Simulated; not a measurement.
# TiO: further runs on the relaxed cell

An exercise on one series of results from a longer session: the logs are not shown, and one member is left open.

Method: DFT PBE, scalar-relativistic, plane waves, PAW.

1 further run of the same task is left out (set aside as unsound or not needed).

### The starting structure

Symmetry: P-62m, No. 189, hexagonal system. The conventional cell has a = 5.017 Å, b = 5.017 Å, c = 2.875 Å, α = 90.00°, β = 90.00°, γ = 120.00°. Ti (site symmetry -6) has 6 O at 2.11 Å as nearest neighbours. Ti (site symmetry -62m) has 3 O at 1.97 Å as nearest neighbours. Around O (site symmetry m2m) lie 5 Ti at 1.97 to 2.11 Å.

As a file:

```cif
data_structure
_symmetry_space_group_name_H-M 'P 1'
_symmetry_Int_Tables_number 1
_cell_length_a 5.0172
_cell_length_b 5.0172
_cell_length_c 2.8746
_cell_angle_alpha 90.000
_cell_angle_beta 90.000
_cell_angle_gamma 120.000
_cell_volume 62.67
loop_
_atom_site_label
_atom_site_type_symbol
_atom_site_fract_x
_atom_site_fract_y
_atom_site_fract_z
_atom_site_occupancy
Ti1 Ti 0.66667 0.33333 0.50000 1
Ti2 Ti 0.33333 0.66667 0.50000 1
Ti3 Ti 0.00000 0.00000 0.00000 1
O1 O 0.60656 0.60656 0.00000 1
O2 O 0.39344 0.00000 0.00000 1
O3 O 0.00000 0.39344 0.00000 1
```

It goes back to an entry of the Materials Project, which need not be the stable form.

This cell was relaxed beforehand with the same method: volume 10.44 Å³/atom, gap on the mesh none (metal).

Set-up of the first run:

File input.yaml:

```yaml
crystal:
  lattice:
    - [4.9665399198, 0.0, 0.0]
    - [-2.4832699599, 4.3011497395, 0.0]
    - [0.0, 0.0, 2.8455900136]
  atoms:
    - { symbol: Ti, position: [0.6666666667, 0.3333333333, 0.5] }
    - { symbol: Ti, position: [0.3333333333, 0.6666666667, 0.5] }
    - { symbol: Ti, position: [0.0, 0.0, 0.0] }
    - { symbol: O, position: [0.6065552915, 0.6065552915, 0.0] }
    - { symbol: O, position: [0.3934447085, 0.0, 0.0] }
    - { symbol: O, position: [0.0, 0.3934447085, 0.0] }
basis:
  ecutwfc: 420
kpoints:
  mp_grid: { grid: [9, 9, 12] }
hamiltonian:
  xc: pbe
scf:
  occupations: { method: gaussian, width: 0.1 }
output:
  forces: true
  stress: true
  eigenvalues: true
relax:
  adjacent_minimum: "off"
  f_tol: 0.01
  max_steps: 30
  cell: { stress_tol: 0.1, fix: [volume] }
```

Steps of the session up to this table: Volume × 0.97; Volume × 1.03; The cell scaled to 0.94 of its volume; Volume × 1.06; Volume × 0.91; Volume × 1.10; The cell scaled to 0.88 of its volume.

One of the session's tables, all rows but one given; the rest of the session is left out.

It belongs to the step «Energy against volume». 

```
volume (Å³/atom)  energy above the lowest point (meV/atom)  pressure (GPa)
           9.191                                     126.3           36.20
           9.504                                      66.9           24.83
           9.818                                      28.1           15.18
          10.131                                       6.6            6.98
          10.445                                       0.0            0.00
          10.758                                       6.0           -5.92
          11.071                                         ?               ?
          11.489                                      58.7          -16.49
```

Q: Estimate the row for volume (Å³/atom) = 11.071 from the others.

Worked estimate for «energy above the lowest point (meV/atom)». A straight line through the neighbours (10.758, 6.0) and (11.489, 58.7) gives 6.0 + (58.7 − 6.0) × (11.071 − 10.758) / (11.489 − 10.758) = 28.6; a parabola fitted to 3 rows on both sides gives 21.9.

**Answer.** energy above the lowest point (meV/atom): 22.6; pressure (GPa): -10.95. In «energy above the lowest point (meV/atom)» the line misses by +6.0 and the parabola by -0.7.

Limits of these values: Spin polarisation is off in the runs that give these values; a magnetic solution could lie lower.

Wall time of the runs with 6 atoms in the input, where recorded: PBE fixed-volume relaxation (7 runs), 87 s to 1.8 min each on one thread (processor not recorded); PBE cell relaxation, 3.1 min on 2 threads of Intel Xeon at 2.5 GHz (Skylake/Cascade Lake). Launch command of the longest: `dft run input.yaml --threads 2 --pin off --max-ram 5120MiB --backend cpu --events-out ev --progress --plain --runs-dir out`. This isn't a like-for-like benchmark. Some hosts were shared, and the program was a development build.
